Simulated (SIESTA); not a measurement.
Runs of SIESTA 5.4.2 on C. Symmetry: P6_3/mmc, No. 194, hexagonal system. Conventional cell: a = 2.522 Å, b = 2.522 Å, c = 8.237 Å, α = 90.00°, β = 90.00°, γ = 120.00°. C (site symmetry 3m) is surrounded by 4 C at 1.54 Å. C (site symmetry 3m) is surrounded by 4 C at 1.54 Å. This is a hexagonal form of diamond, not graphite.

```tsv
task	level	potentials or basis	cell	k mesh	optimiser	force tolerance	energy shift	gap on the mesh (eV)	pressure (GPa)	largest force (eV/Å)
band structure	PBE	PseudoDojo 0.4 standard (PBE files), DZP (energy shift 0.003 Ry)	as given	12 × 12 × 4	-	-	0.003 Ry	4.56	10.8	0.33
band structure	RPBE	PseudoDojo 0.4 standard (PBE files), DZP (energy shift 0.002 Ry)	as given	12 × 12 × 4	-	-	0.002 Ry	4.65	12.7	0.32
band structure	PBE	PseudoDojo 0.4 standard (PBE files), TZDP (energy shift 0.002 Ry)	as given	12 × 12 × 4	-	-	0.002 Ry	4.62	5.1	0.33
band structure	PBE	PseudoDojo 0.4 standard (PBE files), TZP (energy shift 0.003 Ry)	as given	12 × 12 × 4	-	-	0.003 Ry	4.54	6.5	0.33
band structure	vdW-DF2	PseudoDojo 0.4 standard (PBE files), DZP (energy shift 0.002 Ry)	as given	12 × 12 × 4	-	-	0.002 Ry	5.02	30.8	0.35
band structure	LDA	PseudoDojo 0.4 standard (LDA files), DZP (energy shift 0.003 Ry)	as given	12 × 12 × 4	-	-	0.003 Ry	4.51	(b)	0.34
band structure	PBE	PseudoDojo 0.4 standard (PBE files), DZ (energy shift 0.002 Ry)	as given	12 × 12 × 4	-	-	0.002 Ry	5.51	(a)	0.37
relaxation of cell and atoms	LDA	PseudoDojo 0.4 standard (LDA files), DZP (energy shift 0.002 Ry)	relaxed	8 × 8 × 3	CG	0.02 eV/Å	0.002 Ry	4.69	0.1	0.01
```

Alike in all rows: no spin polarisation; smearing fermi-dirac 0.05 eV; grid cutoff 500 Ry.

Task: Fill in the values left out.

Result: (a) 12.5; (b) -2.5.

Caveats: the basis of atomic orbitals isn't converged, which shifts pressures, moduli and gaps; the potentials were made for another functional, which shifts forces and pressure (some runs); the pressure on the cell as given is tens of GPa (some runs); the basis has no polarisation orbitals (some runs); an odd mesh through Γ misses points on the zone boundary, where band edges often lie (some runs).

Not every run made on this cell is shown here.

Wall time of the runs with 8 atoms in the input: RPBE band structure, 2.5 min; vdW-DF2 band structure, 3 min; LDA band structure, 4.2 min; PBE band structure (4 runs), 40 s to 6.9 min each; LDA cell relaxation, 13 min. They ran on one thread of Intel Xeon Platinum 8488C (Sapphire Rapids) or Intel Xeon at 2.7 GHz. Launch command of the longest: `siesta < C.fdf > C.out 2>&1`. The times give a sense of scale, and aren't a controlled comparison. The hosts were shared, so the times are rough.
